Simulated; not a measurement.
Response of SnPd3 to small distortions

```xyz
4
Lattice="3.9670 0.0000 0.0000 0.0000 3.9670 0.0000 0.0000 0.0000 3.9670" Properties=species:S:1:pos:R:3 pbc="T T T"
Sn    0.0000    0.0000    0.0000
Pd    1.9835    1.9835    0.0000
Pd    0.0000    1.9835    1.9835
Pd    1.9835    0.0000    1.9835
```

Atom numbers follow the list: Sn1, Pd2, Pd3, Pd4.

The cell is COD entry 9004160, as deposited and not checked against the literature; nothing was relaxed.

Spin polarisation is left out, and whether a magnetic state lies lower isn't shown here.

Spin–orbit coupling is left out, though it moves levels of the heavy atoms by tenths of an eV or more.

All numbers below come from DFT, PBEsol, all-electron LAPW, scalar-relativistic.

The runs use a Γ-centred 8×8×8 k mesh, Fermi–Dirac smearing of 0.05 eV, basis error target 1 meV/atom, no spin polarisation.

The unchanged cell is at 0.94 GPa.

In a metal, stresses and small energies carry noise from the k mesh.

x, y and z are the Cartesian axes of the cell as listed; fractional coordinates follow a strain, and an engineering shear is twice the off-diagonal strain component.

(1) One change gave: energy change +1 meV/atom; stress change (xx, yy, zz, yz, xz, xy) 0.06, 0.06, 0.06, -0.85, -0.85, -0.85 GPa, compression positive. Which change was it?
A. equal xy, yz and zx engineering shear strains of -1 %
B. equal xy, yz and zx engineering shear strains of +2 %
C. equal xy, yz and zx engineering shear strains of -2 %
D. equal xy, yz and zx engineering shear strains of +1 %

Answers

(1) D. For equal xy, yz and zx engineering shear strains of -2 %: energy change +5 meV/atom; stress change (xx, yy, zz, yz, xz, xy) 0.24, 0.24, 0.24, 1.65, 1.65, 1.65 GPa, compression positive. For equal xy, yz and zx engineering shear strains of -1 %: energy change +1 meV/atom; stress change (xx, yy, zz, yz, xz, xy) 0.06, 0.06, 0.06, 0.84, 0.84, 0.84 GPa, compression positive. For equal xy, yz and zx engineering shear strains of +2 %: energy change +5 meV/atom; stress change (xx, yy, zz, yz, xz, xy) 0.25, 0.25, 0.25, -1.72, -1.72, -1.72 GPa, compression positive.

Cost: 5 timed runs behind this (inputs of 4 atoms) took 1.8 to 2.4 min of wall time each (median 2.3 min), on one thread of Arm Neoverse V1. Launch command: `dft run input.yaml --threads 1 --pin off --max-ram 4096MiB --backend cpu --events-out ev --progress --plain --runs-dir out`. The hosts were shared, so the times are rough. The program was a development build.
